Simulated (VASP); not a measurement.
LiO, 2 atoms in the cell. It takes space group P4/mmm (No. 123, tetragonal). The conventional cell has a = 2.672 Å, b = 2.672 Å, c = 2.132 Å, α = 90.00°, β = 90.00°, γ = 90.00°. O (site symmetry 4/mmm) has 2 O at 2.13 Å and 8 Li at 2.17 Å as nearest neighbours. Li (site symmetry 4/mmm) has 2 Li at 2.13 Å and 8 O at 2.17 Å as nearest neighbours. The cell comes from a database or a generator and needn't be the stable form of this composition.

```yaml
Program: VASP 6.6.1
Task: single point
Functional: PBE
Potentials_or_basis: VASP PAW PBE potentials, release 64 (O_GW, Li_GW)
Cutoff: 500 eV
k_mesh: 5 × 5 × 6
Occupations: gaussian, width 0.02 eV
Spin: no spin polarisation
Further_INCAR_settings: ALGO = Normal; EDIFF = 1e-07
```

Potentials or basis: VASP PAW PBE potentials, release 64 (O_GW, Li_GW).

The run is started by

```bash
$ cat potpaw_PBE.64/O_GW/POTCAR potpaw_PBE.64/Li_GW/POTCAR > POTCAR
$ mpirun -np 1 vasp_std > vasp.out
```

Hardware: 1 thread of Intel(R) Xeon(R) Platinum 8488C (Sapphire Rapids), on a shared host.

Question: Estimate the wall time of this run.

Answer: Run time: 2.7 s on 1 thread of Intel(R) Xeon(R) Platinum 8488C (Sapphire Rapids), on a shared host, peak memory 0.11 GiB. Counts: scf iterations 13, k points 24.
